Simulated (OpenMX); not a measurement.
# AgRh (P-6m2) in OpenMX: a series of runs

The runs below take AgRh through single point, with PBE.

Everything below comes from runs of OpenMX 3.8.5. Logs are shortened: lines on timing, memory, paths and dates and some standing lists are left out, and cuts for length are marked.

## Step 1: Starting point

It takes space group P-6m2 (No. 187, hexagonal). Conventional cell: a = 2.814 Å, b = 2.814 Å, c = 4.872 Å, α = 90.00°, β = 90.00°, γ = 120.00°. Around Ag (site symmetry -6m2) lie 6 Ag at 2.81 Å and 6 Rh at 2.93 Å. Around Rh (site symmetry -6m2) lie 6 Rh at 2.81 Å and 6 Ag at 2.93 Å.

The cell comes from a database or a generator and needn't be the stable form of this composition.

## Step 2: Single point, PBE

Contents of AgRh.dat:

```
System.CurrrentDirectory             ./
System.Name                          AgRh
DATA.PATH                            ./DFT_DATA13
level.of.stdout                      1
level.of.fileout                     1
Species.Number                       2
<Definition.of.Atomic.Species
  Ag  Ag7.0-s3p2d2           Ag_PBE13
  Rh  Rh7.0-s3p2d2           Rh_PBE13
Definition.of.Atomic.Species>

Atoms.Number                         2
Atoms.SpeciesAndCoordinates.Unit     FRAC
<Atoms.SpeciesAndCoordinates
    1  Ag    0.0000000000    0.0000000000    0.5000000000   8.500  8.500
    2  Rh    0.6666666667    0.3333333333    0.0000000000   7.500  7.500
Atoms.SpeciesAndCoordinates>

Atoms.UnitVectors.Unit               Ang
<Atoms.UnitVectors
     2.8141396046    0.0000000000    0.0000000000
    -1.4070698023    2.4371163874    0.0000000000
     0.0000000000    0.0000000000    4.8718803355
Atoms.UnitVectors>

scf.XcType                           GGA-PBE
scf.SpinPolarization                 off
scf.ElectronicTemperature            580.226
scf.energycutoff                     400.0
scf.maxIter                          100
scf.EigenvalueSolver                 band
scf.Kgrid                            9 9 5
scf.Mixing.Type                      rmm-diisk
scf.Init.Mixing.Weight               0.05
scf.Min.Mixing.Weight                0.001
scf.Max.Mixing.Weight                0.3
scf.Mixing.History                   25
scf.Mixing.StartPulay                8
scf.criterion                        1.0e-8
scf.stress.tensor                    on
MD.Type                              nomd
```

Potentials or basis: OpenMX 2013 PBE set, Ag7.0-s3p2d2, Rh7.0-s3p2d2, grid cutoff 400 Ry.

Run with:

```sh
> openmx AgRh.dat -nt 1 > AgRh.std
```

AgRh.out:

```text
Required cutoff energy (Ryd) for 3D-grids = 400.0000
      Used cutoff energy (Ryd) for 3D-grids = 418.7859, 418.7859, 419.1904
  Num. of grids of a-, b-, and c-axes = 30, 30, 60

  Num.Grid1.    30
  Num.Grid2.    30
  Num.Grid3.    60

  Cell_Volume =    225.483635286151 (Bohr^3)
  GridVol     =      0.004175622876 (Bohr^3)
  Cell vectors (bohr) of the grid cell (gtv)
    gtv_a =  0.177265091543,  0.000000000000,  0.000000000000
    gtv_b = -0.088632545772,  0.153516072482,  0.000000000000
    gtv_c =  0.000000000000,  0.000000000000,  0.153441981387
    |gtv_a| =  0.177265091543
    |gtv_b| =  0.177265091545
    |gtv_c| =  0.153441981387

***********************************************************

***********************************************************
                  SCF history at MD= 1
***********************************************************

   SCF=   1  NormRD=  1.000000000000  Uele= -29.326245611342
   SCF=   2  NormRD=  1.135597631358  Uele= -29.449676478807
   SCF=   3  NormRD=  1.087491611198  Uele= -29.489449819367
   SCF=   4  NormRD=  0.597656884570  Uele= -29.949792530461
   SCF=   5  NormRD=  0.318066360704  Uele= -30.204125999580
   SCF=   6  NormRD=  0.196609877890  Uele= -30.317200825732
   SCF=   7  NormRD=  0.129116123790  Uele= -30.371049700067
   SCF=   8  NormRD=  0.088574951554  Uele= -30.398570078956
   SCF=   9  NormRD=  0.010125928096  Uele= -30.431657205693
   SCF=  10  NormRD=  0.006630935741  Uele= -30.439703643048
   SCF=  11  NormRD=  0.008729798630  Uele= -30.439743306139
   SCF=  12  NormRD=  0.000380089312  Uele= -30.439313535918
   SCF=  13  NormRD=  0.000134958284  Uele= -30.439185911729
   SCF=  14  NormRD=  0.000009118188  Uele= -30.439208455819
   SCF=  15  NormRD=  0.000001762216  Uele= -30.439207879536
   SCF=  16  NormRD=  0.000000255267  Uele= -30.439208006452
   SCF=  17  NormRD=  0.000000015498  Uele= -30.439208018741
   SCF=  18  NormRD=  0.000000002058  Uele= -30.439208016338

***********************************************************
        Total energy (Hartree) at MD = 1
***********************************************************

  Uele.        -30.439208016338

  Ukin.         85.666538167725
  UH0.       -2529.311349769626
  UH1.           0.012513760025
  Una.         -68.447022733242
  Unl.         -17.214870624093
  Uxc0.        -14.693799389494
  Uxc1.        -14.693799389494
  Ucore.      2360.545931618481
  Uhub.          0.000000000000
  Ucs.           0.000000000000
  Uzs.           0.000000000000
  Uzo.           0.000000000000
  Uef.           0.000000000000
  UvdW           0.000000000000
  Utot.       -198.135858359719

  Note:
[... 19 lines left out ...]
  (see also PRB 72, 045121(2005) for the energy contributions)

  Chemical potential (Hartree)      -0.190137370152

***********************************************************
           Eigenvalues (Hartree) of SCF KS-eq.
***********************************************************

   Chemical Potential (Hatree) =  -0.19013737015207
   Number of States            =  32.00000000000006
   Eigenvalues
              Up-spin           Down-spin

   kloop=0
   k1=  -0.44444 k2=  -0.44445 k3=  -0.40000

    1   -2.20832734528650  -2.20832734528650
    2   -2.20485331562664  -2.20485331562664
    3   -2.20443132024154  -2.20443132024154
    4   -1.87863778446787  -1.87863778446787
    5   -1.87047517928492  -1.87047517928492
    6   -1.85710762394530  -1.85710762394530
[... 15 lines left out ...]
   22    0.39318122210094   0.39318122210094
   23    0.44388882848303   0.44388882848303
   [... 15 higher levels ...]

   kloop=1
   k1=  -0.44444 k2=  -0.44445 k3=  -0.20000

    1   -2.20832038296986  -2.20832038296986
    2   -2.20484317261562  -2.20484317261562
    3   -2.20445362672514  -2.20445362672514
    4   -1.87864678967575  -1.87864678967575
    5   -1.87049186371233  -1.87049186371233
    6   -1.85710575778497  -1.85710575778497
[... 15 lines left out ...]
   22    0.32646034589702   0.32646034589702
   23    0.35746947106229   0.35746947106229
   [... 15 higher levels ...]

   [... 200 further k-points ...]

   kloop=202
   k1=   0.00000 k2=  -0.00000 k3=   0.00000

    1   -2.20567510564837  -2.20567510564837
    2   -2.20254591558922  -2.20254591558922
    3   -2.20252222760649  -2.20252222760649
    4   -1.86657429931386  -1.86657429931386
    5   -1.86650305936922  -1.86650305936922
    6   -1.85885037661089  -1.85885037661089
[... 15 lines left out ...]
   22    0.70385287767690   0.70385287767690
   23    0.75551267104440   0.75551267104440
   [... 15 higher levels ...]

***********************************************************
                   Mulliken populations
***********************************************************

  Total spin moment (muB)   0.000000000

                    Up spin      Down spin     Sum           Diff
      1   Ag      8.480944746  8.480944746  16.961889492   0.000000000
      2   Rh      7.519055254  7.519055254  15.038110508   0.000000000

 Sum of MulP: up   =    16.00000 down          =    16.00000
              total=    32.00000 ideal(neutral)=    32.00000

  Decomposed Mulliken populations

    1   Ag          Up spin      Down spin     Sum           Diff
            multiple
  s           0    0.365040778  0.365040778   0.730081556   0.000000000
   sum over m      0.365040778  0.365040778   0.730081556   0.000000000
  s           1   -0.000093928 -0.000093928  -0.000187856   0.000000000
   sum over m     -0.000093928 -0.000093928  -0.000187856   0.000000000
  s           2    0.001837738  0.001837738   0.003675476   0.000000000
   sum over m      0.001837738  0.001837738   0.003675476   0.000000000
   sum over m+mul  0.366784588  0.366784588   0.733569177   0.000000000
  px          0    0.999152212  0.999152212   1.998304424   0.000000000
  py          0    0.999152601  0.999152601   1.998305201   0.000000000
  pz          0    0.999369774  0.999369774   1.998739548   0.000000000
   sum over m      2.997674587  2.997674587   5.995349173   0.000000000
  px          1    0.076635498  0.076635498   0.153270996   0.000000000
  py          1    0.076719775  0.076719775   0.153439550   0.000000000
  pz          1    0.090365691  0.090365691   0.180731381   0.000000000
   sum over m      0.243720964  0.243720964   0.487441927   0.000000000
   sum over m+mul  3.241395550  3.241395550   6.482791100   0.000000000
  d3z^2-r^2   0    0.957522932  0.957522932   1.915045864   0.000000000
  dx^2-y^2    0    0.967734698  0.967734698   1.935469395   0.000000000
  dxy         0    0.967885158  0.967885158   1.935770316   0.000000000
  dxz         0    0.965865214  0.965865214   1.931730428   0.000000000
  dyz         0    0.965851972  0.965851972   1.931703943   0.000000000
   sum over m      4.824859973  4.824859973   9.649719946   0.000000000
  d3z^2-r^2   1    0.008012222  0.008012222   0.016024443   0.000000000
  dx^2-y^2    1    0.008507057  0.008507057   0.017014113   0.000000000
  dxy         1    0.008524574  0.008524574   0.017049148   0.000000000
  dxz         1    0.011436096  0.011436096   0.022872192   0.000000000
  dyz         1    0.011424686  0.011424686   0.022849372   0.000000000
   sum over m      0.047904634  0.047904634   0.095809269   0.000000000
   sum over m+mul  4.872764607  4.872764607   9.745529215   0.000000000

    2   Rh          Up spin      Down spin     Sum           Diff
            multiple
  s           0    0.303034095  0.303034095   0.606068191   0.000000000
   sum over m      0.303034095  0.303034095   0.606068191   0.000000000
  s           1   -0.011192873 -0.011192873  -0.022385745   0.000000000
   sum over m     -0.011192873 -0.011192873  -0.022385745   0.000000000
  s           2    0.001573690  0.001573690   0.003147381   0.000000000
   sum over m      0.001573690  0.001573690   0.003147381   0.000000000
   sum over m+mul  0.293414913  0.293414913   0.586829826   0.000000000
  px          0    0.998983381  0.998983381   1.997966762   0.000000000
  py          0    0.998984632  0.998984632   1.997969264   0.000000000
  pz          0    0.999129742  0.999129742   1.998259484   0.000000000
   sum over m      2.997097755  2.997097755   5.994195511   0.000000000
  px          1    0.087005192  0.087005192   0.174010383   0.000000000
  py          1    0.087103834  0.087103834   0.174207668   0.000000000
  pz          1    0.070490511  0.070490511   0.140981021   0.000000000
   sum over m      0.244599536  0.244599536   0.489199073   0.000000000
   sum over m+mul  3.241697292  3.241697292   6.483394584   0.000000000
  d3z^2-r^2   0    0.820516088  0.820516088   1.641032175   0.000000000
  dx^2-y^2    0    0.745810661  0.745810661   1.491621321   0.000000000
  dxy         0    0.747067590  0.747067590   1.494135180   0.000000000
  dxz         0    0.845095678  0.845095678   1.690191357   0.000000000
  dyz         0    0.844773223  0.844773223   1.689546445   0.000000000
   sum over m      4.003263239  4.003263239   8.006526478   0.000000000
  d3z^2-r^2   1   -0.003761327 -0.003761327  -0.007522653   0.000000000
  dx^2-y^2    1   -0.007986793 -0.007986793  -0.015973587   0.000000000
  dxy         1   -0.007884272 -0.007884272  -0.015768545   0.000000000
  dxz         1    0.000172372  0.000172372   0.000344743   0.000000000
  dyz         1    0.000139831  0.000139831   0.000279662   0.000000000
   sum over m     -0.019320190 -0.019320190  -0.038640380   0.000000000
   sum over m+mul  3.983943049  3.983943049   7.967886098   0.000000000

***********************************************************
       xyz-coordinates (Ang) and forces (Hartree/Bohr)
***********************************************************

<coordinates.forces
  2
    1    Ag     0.00000   0.00000   2.43594   0.000028757820 -0.000048343635 -0.000000003460
    2    Rh     1.40707   0.81237   0.00000  -0.000028764236  0.000048347760  0.000000003460
coordinates.forces>

***********************************************************
       Fractional coordinates of the final structure
***********************************************************

     1     Ag     0.00000000000000   0.00000000000000   0.50000000000000
     2     Rh     0.66666666670000   0.33333333330000   0.00000000000000
```

Wall time 74 s (1 thread of Arm Neoverse V2, shared host); peak memory 0.7 GiB.

Results:

* Free energy: -5391.5840 eV
* Pressure: -4.3 GPa
* Band gap on the k mesh: none (metal or under the smearing width)
* Mulliken charges: Ag +0.04; Rh -0.04 e

Forces on the atoms (eV/Å):
```
Ag   0.001 -0.002  0.000
Rh  -0.001  0.002  0.000
```

Levels at points of the mesh, in eV from the Fermi level:
```tsv
k point	band 14	band 15	band 16	band 17	band 18	band 19
(0.00, 0.00, 0.00)	-1.83	-1.81	0.07	0.08	0.26	5.12
```

Caveat: Mulliken charges move with the basis; the basis of atomic orbitals isn't converged, which shifts pressures, moduli and gaps.

## Step 3: Single point, PBE

This run uses another cell than the first one, of 17.35 Å³/atom, 1.038 times its volume.

Changes to AgRh.dat since step 2:

```diff
@@ -20,5 +20,5 @@
 <Atoms.UnitVectors
-     2.8141396046    0.0000000000    0.0000000000
-    -1.4070698023    2.4371163874    0.0000000000
-     0.0000000000    0.0000000000    4.8718803355
+     2.8497654069    0.0000000000    0.0000000000
+    -1.4248827034    2.4679692372    0.0000000000
+     0.0000000000    0.0000000000    4.9335562543
 Atoms.UnitVectors>
```

Potentials or basis: OpenMX 2013 PBE set, Ag7.0-s3p2d2, Rh7.0-s3p2d2, grid cutoff 400 Ry.

Run with:

```sh
> openmx AgRh.dat -nt 1 > AgRh.std
```

Wall time 70 s (1 thread of Arm Neoverse V2, shared host); peak memory 0.68 GiB.

It converged, with:

| Item | Value |
| --- | --- |
| Free energy | -5391.5316 eV |
| Pressure | -8.6 GPa |
| Largest force | 0.003 eV/Å |
| Band gap on the k mesh | none (metal or under the smearing width) |
| Mulliken charges | Ag +0.04; Rh -0.04 e |

Forces on the atoms (eV/Å):
```
Ag   0.001 -0.003  0.000
Rh  -0.001  0.003  0.000
```

Levels at points of the mesh, in eV from the Fermi level:
```
           k point  band 12  band 13  band 14  band 15  band 16  band 17  band 18  band 19  band 20  band 21
(0.00, 0.00, 0.00)    -2.96    -2.96    -1.72    -1.70     0.07     0.08     0.36     4.89    23.64    23.68
```

Caveat: Mulliken charges move with the basis; the basis of atomic orbitals isn't converged, which shifts pressures, moduli and gaps.
